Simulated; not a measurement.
BaLi2Si: settings compared

The command:

```bash
dft run input.yaml --threads 1 --pin off --max-ram 2560MiB --backend cpu --events-out ev --progress --plain --runs-dir out
```

The input file (plane waves):

```yaml
crystal:
  lattice:
    - [4.724237, 0.0, 0.0]
    - [0.0, 6.727552, 0.0]
    - [0.0, 0.0, 6.229215]
  atoms:
    - { symbol: Li, position: [0.0, 0.25, 0.598] }
    - { symbol: Li, position: [0.0, 0.75, 0.598] }
    - { symbol: Li, position: [0.5, 0.25, 0.402] }
    - { symbol: Li, position: [0.5, 0.75, 0.402] }
    - { symbol: Si, position: [0.0, 0.5, 0.302] }
    - { symbol: Si, position: [0.5, 0.0, 0.698] }
    - { symbol: Ba, position: [0.0, 0.0, 0.098] }
    - { symbol: Ba, position: [0.5, 0.5, 0.902] }
  symmetry: { tolerance: 0.0003 }
kpoints:
  mp_grid: { grid: [4, 3, 3], shift: [0, 0, 0] }
magnetization:
  spin_polarized: false
scf:
  occupations: { method: fermi_dirac, width: 0.0589 }
hamiltonian:
  pseudopotentials: { kind: paw }
  xc: r2scan
basis:
  ecutwfc: 500
output:
  forces: true
  stress: true
  eigenvalues: true
```

Origin of the cell: a database entry, scaled a little.

Output of this run (shortened):

```
SCF iter   1: F=—  HF=-14029.598882 eV  Δρ=4.63e-3  dr2=1.10e-1  dr2_τ=1.21e-2
SCF iter   2: F=—  HF=-14029.787242 eV  Δρ=2.81e-3  dr2=3.90e-2  dr2_τ=4.14e-4  defer=4
SCF iter   3: F=—  HF=-14029.785724 eV  Δρ=7.03e-4  dr2=1.91e-3  dr2_τ=5.41e-5  defer=4
SCF iter   4: F=—  HF=-14029.786337 eV  Δρ=3.37e-4  dr2=4.59e-4  dr2_τ=2.67e-6  defer=4
SCF iter   5: F=—  HF=-14029.786507 eV  Δρ=1.06e-4  dr2=6.85e-5  dr2_τ=4.81e-7  defer=4
SCF iter   6: F=—  HF=-14029.786488 eV  Δρ=2.29e-5  dr2=2.30e-6  dr2_τ=2.24e-8  defer=4
SCF iter   7: F=—  HF=-14029.786490 eV  Δρ=7.84e-6  dr2=2.44e-7  dr2_τ=3.12e-9  defer=4
SCF iter   8: F=-14029.786490 eV  HF=-14029.786490 eV  Δρ=1.73e-6  dr2=1.32e-8  dr2_τ=1.29e-10
SCF 1 converged in 8 iterations: F = -14029.786490 eV  dr2 = 1.32e-8
SCF converged after 8 iterations
Free energy (F): -14029.786490 eV
Harris-Foulkes:  -14029.786490 eV  (|F-HF|=3.38e-9)
Internal energy: -14029.777470 eV  (E = F + TS)
E sigma→0 (E₀):  -14029.781980 eV
Entropy (-TS):   -0.009020 eV (-1.128 meV/atom)
Fermi energy:    5.828862 eV
--- Per-component energies (eV) ---
  E_band       = -483.167331
  E_kinetic    = 502.148989
  E_local      = -1142.558844  (includes V_loc(G=0)·N_el)
  E_nonlocal   = 27.998758
  E_hartree    = 348.108035
  E_xc         = -456.226993
  E_vxc        = -449.427627  (∫ρ·V_xc dr)
  E_paw        = -11629.179289  (= ΣΔE_a)
  E_vpaw       = -138.753513  (= ΣTr[D̂ρ^β])
  E_aug_tail   = -0.000407  (compensation charges beyond the density's cutoff)
  E_vtau       = 21.209082  (kinetic-family band-sum trace: ∫τ·v_τ [+ j·A + Jᵃ·Aᵃ] dr)
  E_ewald      = -1680.055684
  E_core_change = -0.012034  (= ΣΔE_core)
  E_smearing   = -0.009020  (= −TS)
  Σ components = -14029.786490   (vs F -14029.786490, Δ=0.00e0)
--- Forces (eV/Å), atoms counted from 1 ---
  atom   1  Li    -0.000000    -0.712217     0.047628
[… 2 lines left out …]
  atom   4  Li     0.000000    -0.712217    -0.047628
  atom   5  Si    -0.000000     0.000000    -0.223376
  atom   6  Si     0.000000    -0.000000     0.223376
  atom   7  Ba     0.000000    -0.000000    -0.062312
  atom   8  Ba    -0.000000     0.000000     0.062312
  max |Σ_I F_I| component: 2.17e-18 eV/Å
--- Stress (GPa, compression-positive) ---
        1.082311      -0.000000       0.000000
       -0.000000      -0.566632       0.000000
        0.000000       0.000000       0.718121
  P = ⅓ Tr σ = 0.4113 GPa (4.113 kbar)
```

The same input was run again with these changes:

1. `kpoints.mp_grid.shift` [0, 0, 0] → [0.5, 0.5, 0.5]; `hamiltonian.xc` r2scan → lda; `basis.ecutrho_ratio` default → 9
2. `scf.initial_density.chi_scale` default → 0.3; `kpoints.mp_grid.grid` [4, 3, 3] → [3, 2, 2]
3. `kpoints.mp_grid.shift` [0, 0, 0] → [0.5, 0.5, 0.5]; `scf.occupations.method` fermi_dirac → methfessel_paxton; `scf.occupations.width` 0.0589 → 0.2
4. `scf.NELM` default → 60; `scf.max_iter` default → 80

| run | end | SCF iterations | P (GPa) | max force component (eV/Å) | moment (μB) | ΔE(σ→0) (meV/atom) |
| --- | --- | --- | --- | --- | --- | --- |
| base | converged | 8 | 0.41 | 0.712 | – | 0 |
| 1 | converged | 7 | -1.90 | 0.649 | – | – |
| 2 | converged | 9 | 0.29 | 0.716 | – | 2.07 |
| 3 | converged | 8 | 0.33 | 0.755 | – | -2.45 |
| 4 | input refused | 0 | – | – | – | – |

Energies are compared only where functional, datasets, charge and starting cell are the same.

Not properties of the system: run 2 (too coarse or loose: `kpoints.mp_grid.grid` = [3, 2, 2]).

Caveats of the base run: the k mesh is coarse if the cell is a metal.

Run 3: wide smearing.

The base run took 12 s of wall time on 1 CPU thread(s) of a shared host, from the program's own first density.
